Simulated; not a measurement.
## Calculated quadrupolar parameters for Zr3N4

The cell is a Materials Project structure (computed, not necessarily an observed phase).

```
Zr N
1.0
     0.00000    4.57142    4.57142
     4.57142    0.00000    4.57142
     4.57142    4.57142    0.00000
Zr N
6 8
Cartesian
  3.4286 3.4286 1.1429
  1.1429 1.1429 1.1429
  6.8571 6.8571 6.8571
  3.4286 1.1429 3.4286
  4.5714 4.5714 4.5714
  1.1429 3.4286 3.4286
  5.7865 5.7865 3.3564
  5.7865 3.3564 5.7865
  3.3564 3.3564 3.3564
  3.3564 5.7865 5.7865
  8.0722 8.0722 8.0722
  8.0722 5.6421 5.6421
  5.6421 5.6421 8.0722
  5.6421 8.0722 5.6421
```

Sites (sets of like atoms) are named by element and the number of their first atom in this list.

Method: Kohn–Sham DFT, HSE06, plane waves and PAW (field gradients read without the response of the frozen cores, which leaves them typically 4 to 6 % off), scalar-relativistic, 420 eV cutoff, Γ-centred 3×3×3 k-points, Fermi–Dirac smearing 0.02 eV.

Conventions: |V_zz| ≥ |V_yy| ≥ |V_xx|, η = (V_xx − V_yy)/V_zz, C_Q = eQV_zz/h.

⁹¹Zr: I = 5/2, Q = -176.0 mb; ¹⁴N: I = 1, Q = 20.44 mb. Nuclear quadrupole moments: year-2017 set (Pyykkö).

(1) Give the quadrupolar parameters of the distinct sites.

Results:

(1) 

```
site  atoms (order as listed)          first shell  V_zz (10²¹ V/m²)     η  C_Q (MHz)
 Zr1               1, 2, 4, 6        6 N at 2.22 Å             -3.27  0.00       13.9
 Zr3                     3, 5        4 N at 2.10 Å              0.00     –          0
   N   7, 8, 9, 10, 11, 12, …  4 Zr at 2.10–2.22 Å            -0.054  0.00     -0.027
```

An axis of threefold or higher order runs through Zr1 and N, so V_zz lies along it and η is zero. Zr3 sits on a cubic site, where every gradient vanishes.

Without spin–orbit coupling (the program notes it for Zr) the gradients can shift by some per cent, and by up to a factor of two, as the program warns. With a gap of 1.7 eV on this mesh, small gradients can still move by 0.1 × 10²¹ V/m² or more as the k-mesh gets denser.

The run took 67 s of wall time (67 s of CPU time) and 1.7 GiB at its peak, on 1 thread of AMD EPYC 9R14 (Zen 4) (x86_64; 16 cores open to the job, memory cap 3.0 GiB, no GPU), a shared host with a load of 0.2 a core.
